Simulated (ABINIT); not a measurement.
A calculation with ABINIT 10.8.3 (patched build) of MnSn2 (ASE script, Cartesian positions):

File run.py:

```python
import json, os
import numpy as np
from ase.units import GPa
from ase.calculators.abinit import Abinit, AbinitProfile
from ase.io import read

atoms = read('MnSn2.xyz')
atoms.set_initial_magnetic_moments([0.0, 0.0, 0.0, 0.0, 4.0, 4.0])

profile = AbinitProfile(command='mpirun --bind-to none -np 4 abinit', pp_paths=[os.path.abspath('pseudos')])
params = dict(
    pps='pawxml', xc='PBE',
    ecut=707.496,
    pawecutdg=1306.1465,
    pawxcdev=0,
    kptopt=1,
    ngkpt=[6, 6, 6],
    nshiftk=1,
    shiftk=[0.0, 0.0, 0.0],
    ixc=11,
    nband=54,
    occopt=3,
    tsmear=0.05,
    nstep=100,
    tolvrs=1e-09,
    prtwf=0,
    prtden=0,
)

atoms.calc = Abinit(profile=profile, directory='run', **params)
energy = atoms.get_potential_energy()
forces = atoms.get_forces()
stress = atoms.get_stress()
print(f'energy {energy:.6f} eV')
print('forces (eV/A)')
print(np.round(forces, 5))
print('stress (GPa, Voigt, tension positive)', np.round(stress / GPa, 4))
json.dump(dict(energy=energy, forces=forces.tolist(), stress=stress.tolist(), cell=atoms.cell.tolist(), frac=atoms.get_scaled_positions(wrap=False).tolist()), open('results.json', 'w'))
```

File MnSn2.xyz:

```xyz
6
Lattice="-3.3295000000 3.3295000000 2.7235000000 3.3295000000 -3.3295000000 2.7235000000 3.3295000000 3.3295000000 -2.7235000000" Properties=species:S:1:pos:R:3 pbc="T T T"
Sn     1.0807557000      2.2487443000      2.7235000000
Sn     2.2487443000     -1.0807557000      2.7235000000
Sn     2.2487443000      1.0807557000      0.0000000000
Sn     1.0807557000      4.4102557000      0.0000000000
Mn     0.0000000000      0.0000000000      4.0852500000
Mn     0.0000000000      0.0000000000      1.3617500000
```

Potentials or basis: JTH PAW PBE v2.0.

The run is started by

```console
$ python run.py
```

Task: Write the same calculation in another form: native input, structure from a POSCAR.

Result: As run:

File run.abi:

```
pp_dirpath "./"
pseudos "Sn.GGA_PBE-JTH.xml, Mn.GGA_PBE-JTH.xml"

structure "poscar:POSCAR"
natom 6

ecut 26.0
pawecutdg 48.0
pawxcdev 0

kptopt 1
ngkpt 6 6 6
nshiftk 1
shiftk 0.0 0.0 0.0

ixc 11

nband 54
occopt 3
tsmear 0.05 eV

nsppol 2
spinat
     0.0000000000     0.0000000000     0.0000000000
     0.0000000000     0.0000000000     0.0000000000
     0.0000000000     0.0000000000     0.0000000000
     0.0000000000     0.0000000000     0.0000000000
     0.0000000000     0.0000000000     4.0000000000
     0.0000000000     0.0000000000     4.0000000000

nstep 100
tolvrs 1.0e-9

iomode 3
prtwf 0
prtden 0
prteig 0
prtebands 0
enunit 2
```

File POSCAR:

```
MnSn2
1.0
   -3.3295000000      3.3295000000      2.7235000000
    3.3295000000     -3.3295000000      2.7235000000
    3.3295000000      3.3295000000     -2.7235000000
Sn Mn
4 2
Direct
    0.8377000000      0.6623000000      0.5000000000  Sn
    0.3377000000      0.8377000000      0.1754000000  Sn
    0.1623000000      0.3377000000      0.5000000000  Sn
    0.6623000000      0.1623000000      0.8246000000  Sn
    0.7500000000      0.7500000000      0.0000000000  Mn
    0.2500000000      0.2500000000      0.0000000000  Mn
```

Potentials or basis: JTH PAW PBE v2.0.

The run is started by

```bash
$ mpirun --bind-to none -np 4 abinit run.abi > log 2>&1
```

Both were run:

|  | ASE script, Cartesian positions | native input, structure from a POSCAR |
| --- | --- | --- |
| Pressure | -1.2 GPa | -1.2 GPa |
| Largest force | 0.156 eV/Å | 0.156 eV/Å |
| Band gap on the k mesh | none (metal or under the smearing width) | none (metal or under the smearing width) |
| Net moment | 4.50 μB per cell | 4.50 μB per cell |
| Site moments | Sn -0.09; Mn +2.44 μB | Sn -0.09; Mn +2.44 μB |
| Valence electrons inside the program's atomic spheres | Sn 11.95; Mn 13.18 | Sn 11.95; Mn 13.18 |

Keys that steer only the numerical path or the files written may differ.

Cost: two timed runs behind this (PBE single point; inputs of 6 atoms) took 6.7 min of wall time each, on 4 MPI ranks of Arm Neoverse V2. The hosts were shared, so the times are rough.
